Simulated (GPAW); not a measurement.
# MoPt (P-6m2) in GPAW: single point with PBE

Aim: the single point of MoPt with PBE.

Everything below comes from runs of GPAW 26.7.0. Logs are shortened: lines on timing, memory, paths and dates and some standing lists are left out, and cuts for length are marked. The log counts tension as positive stress, the text compression.

## Step 1: The structure

It takes space group P-6m2 (No. 187, hexagonal). The conventional cell has a = 2.821 Å, b = 2.821 Å, c = 4.527 Å, α = 90.00°, β = 90.00°, γ = 120.00°. Pt (site symmetry -6m2) is surrounded by 6 Mo at 2.79 Å and 6 Pt at 2.82 Å. Mo (site symmetry -6m2) has 6 Pt at 2.79 Å and 6 Mo at 2.82 Å as nearest neighbours.

The cell comes from a database or a generator and needn't be the stable form of this composition.

## Step 2: Single point, PBE

MoPt.cif

```cif
data_MoPt
_cell_length_a 2.82147473
_cell_length_b 2.82147473
_cell_length_c 4.52708800
_cell_angle_alpha 90.00000000
_cell_angle_beta 90.00000000
_cell_angle_gamma 120.00000000
_space_group_name_H-M_alt 'P1'
_space_group_name_Hall 'P 1'
_space_group_IT_number 1
loop_
_space_group_symop_operation_xyz
'x,y,z'
loop_
_atom_site_label
_atom_site_type_symbol
_atom_site_symmetry_multiplicity
_atom_site_Wyckoff_symbol
_atom_site_fract_x
_atom_site_fract_y
_atom_site_fract_z
_atom_site_occupancy
Pt1 Pt 1 a 0.3333333333 0.6666666667 0.5000000000 1
Mo1 Mo 1 a 0.6666666667 0.3333333333 0.0000000000 1
```

Potentials or basis: GPAW PAW data sets (gpaw-data 1.2.1), pw.

On the command line:

```bash
$ OMP_NUM_THREADS=1 gpaw run MoPt.cif -p 'mode=PW(600),xc=PBE,kpts={size:(11,11,6),gamma:True},occupations={name:fermi-dirac,width:0.05},nbands=28,convergence={density:1e-05,energy:1e-05},maxiter=150,txt=gpaw.txt' --properties efs -w gs.gpw
```

What it wrote:

```text
__  _  _
 | _ |_)|_||  |
 |__||  | ||/\| - 26.7.0

Input parameters:
  mode=PW(ecut=600.0),
  convergence={'density': 1e-05, 'energy': 1e-05},
  kpts=MonkhorstPack(size=[11, 11, 6], gamma=True),
  maxiter=150,
  nbands=28,
  occupations=Occupations(name='fermi-dirac', width=0.05),
  xc=XC(name='PBE')

Diagonalizing LCAO Hamiltonian
Converting LCAO to pw mode

        Pt

          Mo

Atoms  # Å, Bohr magnetons
|   | symbol |         x |        y |        z |    initial magnetic moments |
|---|--------|-----------|----------|----------|-----------------------------|
| 0 |     Pt | -0.000000 | 1.628979 | 2.263544 | ( 0.0000,  0.0000,  0.0000) |
| 1 |     Mo |  1.410737 | 0.814490 | 0.000000 | ( 0.0000,  0.0000,  0.0000) |

Unit cell  # Å
| periodic |         x |        y |        z |  lengths |     angles |
|----------|-----------|----------|----------|----------|------------|
|      yes |  2.821475 | 0.000000 | 0.000000 | 2.821475 |  90.000000 |
|      yes | -1.410737 | 2.443469 | 0.000000 | 2.821475 |  90.000000 |
|      yes |  0.000000 | 0.000000 | 4.527088 | 4.527088 | 120.000000 |

Number of symmetries: 12
Symmetry operations  # r_c * U_cc + t_c -> r_c
|    | kind |            matrix            |
|----|------|------------------------------|
|  0 |  σ   |  1, 1, 0,  0,-1, 0,  0, 0, 1 |
|  1 |  C2  |  1, 1, 0,  0,-1, 0,  0, 0,-1 |
|  2 |  E   |  1, 0, 0,  0, 1, 0,  0, 0, 1 |
|  3 |  σ   |  1, 0, 0,  0, 1, 0,  0, 0,-1 |
|  4 |  C3  |  0, 1, 0, -1,-1, 0,  0, 0, 1 |
|  5 |  S3  |  0, 1, 0, -1,-1, 0,  0, 0,-1 |
|  6 |  σ   |  0,-1, 0, -1, 0, 0,  0, 0, 1 |
|  7 |  C2  |  0,-1, 0, -1, 0, 0,  0, 0,-1 |
|  8 |  σ   | -1, 0, 0,  1, 1, 0,  0, 0, 1 |
|  9 |  C2  | -1, 0, 0,  1, 1, 0,  0, 0,-1 |
| 10 |  C3  | -1,-1, 0,  1, 0, 0,  0, 0, 1 |
| 11 |  S3  | -1,-1, 0,  1, 0, 0,  0, 0,-1 |

BZ-sampling:
  Number of BZ points: 726
  Number of IBZ points: 64

  Monkhorst-Pack size: [11, 11, 6]
  Monkhorst-Pack shift: [0.0, 0.0, 0.08333333333333333]

K-points  # in reciprocal-cell coordinates
|     |                                coordinates |     weight |
|-----|--------------------------------------------|------------|
|   0 | (  0.00000000,   0.00000000,   0.00000000) | 0.00137741 |
|   1 | (  0.00000000,   0.00000000,   0.16666667) | 0.00275482 |
|   2 | (  0.00000000,   0.00000000,   0.33333333) | 0.00275482 |
|   3 | (  0.00000000,   0.00000000,   0.50000000) | 0.00137741 |
|   4 | (  0.09090909,   0.00000000,   0.00000000) | 0.00826446 |
|   5 | (  0.09090909,   0.00000000,   0.16666667) | 0.01652893 |
|   6 | (  0.09090909,   0.00000000,   0.33333333) | 0.01652893 |
|   7 | (  0.09090909,   0.00000000,   0.50000000) | 0.00826446 |
|   8 | (  0.18181818,  -0.09090909,   0.00000000) | 0.00826446 |
|   9 | (  0.18181818,  -0.09090909,   0.16666667) | 0.01652893 |
| ... |                                            |            |
|  63 | (  0.45454545,   0.45454545,   0.50000000) | 0.00826446 |

Plane wave coefficients: 1087
Cutoff: 600.0 eV

Spin-components: 1 (collinear spins)
Bands:           28
Projectors:      12
Spin-degeneracy: 2
Datatype:        complex128

Parallelization:
  kpt:    1
  domain: 1
  band:   1

Density:
  Valence electrons: 30.0
  Components: 1
  Grid points: [16 16 27]
  Charge: 0.0  # |e|

Potential:
  Grid points: [16 16 27]

species:
  Pt:
    name:    Platinum
    Z:       78.0
    valence: 16
    core:    62
    charge:  0.0  # [|e|]
    compensation charges:
      type: gauss
      rc: 0.41  # [Å]
      lmax: 2
    cutoffs:
      filter: 2.26  # [Å]
      core: 2.26  # [Å]
    projectors
    | kind |    occ | energy [eV] | rcut [Å] |
    |------|--------|-------------|----------|
    |   6s |  1.000 |      -5.628 |    1.307 |
    |   5p |  6.000 |     -56.051 |    1.371 |
    |   6p |  0.000 |      -0.845 |    1.371 |
    |   5d |  9.000 |      -6.153 |    1.307 |
    |    s |        |      21.583 |    1.307 |
    |    d |        |      21.058 |    1.307 |

    Using partial waves for Pt as LCAO basis

  Mo:
    name:    Molybdenum
    Z:       42.0
    valence: 14
    core:    28
    charge:  0.0  # [|e|]
    compensation charges:
      type: gauss
      rc: 0.38  # [Å]
      lmax: 2
    cutoffs:
      filter: 2.16  # [Å]
      core: 1.42  # [Å]
    projectors
    | kind |    occ | energy [eV] | rcut [Å] |
    |------|--------|-------------|----------|
    |   4s |  2.000 |     -64.307 |    1.238 |
    |   5s |  1.000 |      -4.084 |    1.238 |
    |   4p |  6.000 |     -38.491 |    1.296 |
    |   5p |  0.000 |      -1.044 |    1.296 |
    |   4d |  5.000 |      -3.754 |    1.296 |
    |    d |        |      23.458 |    1.296 |

    Using partial waves for Mo as LCAO basis

Reference energy: -610509.435399  # eV

eigensolver:
  PPCG
  Converge bands: occupied
  niter=2

density mixing:
  MSR1-Mixer
  Pratt-step length: 0.05
  Maximum mixing coefficient: 0.75
  Old densities: 10
  SVD Regularization: 0.005
  Good broyden scale: 1.0
  Trust region scale: 1.0
  Backstep threshold: 4.0
  History deletion threshold: 6.0
  Fourier metric: weight=20.0, sigma=0.015

occupation numbers:
  Fermi-Dirac:
    width: 0.0500  # eV

poisson solver:
  ecut: 4800.0  # eV

xc functional:
  name: PBE with 2 nearest neighbor stencil

convergence criteria:
- Maximum integral of absolute [dens]ity change: 1e-05 electrons / valence electron
- Maximum [total energy] change in last 3 cyles: 1e-05 eV / valence electron
- Maximum integral of absolute [eigenst]ate change: 4e-08 eV^2 / valence electron
maximum number of iterations: 150

SCF iterations
|iter     | |      energy | eigst |  dens |
|---------|-|-------------|-------|-------|
|iter:   1| |  -19.645858 | +0.29 |       |
|iter:   2| |  -19.214498 | -2.26 | -1.03 |
|iter:   3| |  -18.601424 | -1.82 | -1.09 |
|iter:   4| |  -18.026221 | -2.14 | -1.24 |
|iter:   5| |  -18.022622 | -3.63 | -2.08 |
|iter:   6| |  -18.022676 | -3.41 | -2.27 |
|iter:   7| |  -18.022949 | -4.70 | -2.96 |
|iter:   8| |  -18.022991 | -6.15 | -3.75 |
|iter:   9| |  -18.022987c| -6.32 | -3.86 |
|iter:  10| |  -18.022980c| -8.29c| -4.31 |
|iter:  11| |  -18.022977c| -7.67c| -4.77 |
|iter:  12| |  -18.022977c| -8.55c| -5.77c|

Converged in 12 steps
Energy contributions relative to reference atoms: (reference = -610509.435399)

Energy contributions:
  Kinetic:         -24.239816
  Coulomb:          15.793354
  Zero:             -0.760649
  External:          0.000000
  Xc:               -8.810440
  Entropy:          -0.010852
  Spinorbit:         0.000000
  ----------------------------
  Free energy:     -18.028403
  Extrapolated:    -18.022977

dipole moment: (0.045697, -0.026382, -16.924378)  # |e|*Ang

Fermi level: 12.744
Eigenvalues  # (at kpt = [0.000, 0.000, 0.000])
| band index |      eig [eV] | occ [0-2] |
|------------|---------------|-----------|
|          0 |       -48.471 |     2.000 |
|        ... |               |           |
|          8 |         6.474 |     2.000 |
|          9 |         9.031 |     2.000 |
|         10 |         9.031 |     2.000 |
|         11 |        10.308 |     2.000 |
|         12 |        10.386 |     2.000 |
|         13 |        10.386 |     2.000 |
|         14 |        12.052 |     2.000 |
|         15 |        12.052 |     2.000 |
|         16 |        13.062 |     0.003 |
|         17 |        14.792 |     0.000 |
|         18 |        14.792 |     0.000 |
|         19 |        21.120 |     0.000 |
|         20 |        26.442 |     0.000 |
|         21 |        28.714 |     0.000 |
|         22 |        29.735 |     0.000 |
|         23 |        33.306 |     0.000 |
|        ... |               |           |
|         27 |        35.253 |     0.000 |

No gap
No difference between direct/indirect transitions

Forces  # eV/Ang
|        x |        y |       z |
|----------|----------|---------|
| -0.00000 |  0.00000 | 0.00000 |  # Pt   0
|  0.00000 | -0.00000 | 0.00000 |  # Mo   1

Stress tensor  # eV/Ang^3
|         x |         y |        z |
|-----------|-----------|----------|
|  0.016904 | -0.000000 | 0.000000 |
| -0.000000 |  0.016904 | 0.000000 |
|  0.000000 |  0.000000 | 0.008235 |

# Writing to gs.gpw (mode='')
```

Run time: 38 s. Hardware: 1 thread of Arm Neoverse V1, shared host; peak memory 0.18 GiB.

Results:

```
Free energy            : -18.0284 eV
Pressure               : -2.2 GPa
Band gap on the k mesh : none (metal or under the smearing width)
```

Levels at points of the mesh, in eV from the Fermi level:
| k point | band 12 | band 13 | band 14 | band 15 | band 16 | band 17 | band 18 | band 19 |
| --- | --- | --- | --- | --- | --- | --- | --- | --- |
| (0.00, 0.00, 0.00) | -2.44 | -2.36 | -2.36 | -0.69 | -0.69 | 0.32 | 2.05 | 2.05 |
| (0.00, 0.00, 0.50) | -3.85 | -2.64 | -2.64 | -2.03 | 0.06 | 0.06 | 1.97 | 1.97 |

The run has no spin-orbit coupling, so splittings on Pt are missing.

## Step 3: The reference run

An earlier run on the cell as given: functional PBE; potentials or basis GPAW PAW data sets (gpaw-data 1.2.1); cutoff 600 eV; basis pw; k mesh 11 × 11 × 6; occupations fermi-dirac, width 0.05 eV; no spin polarisation.

* Pressure: -2.2 GPa
* Band gap on the k mesh: none (metal or under the smearing width)
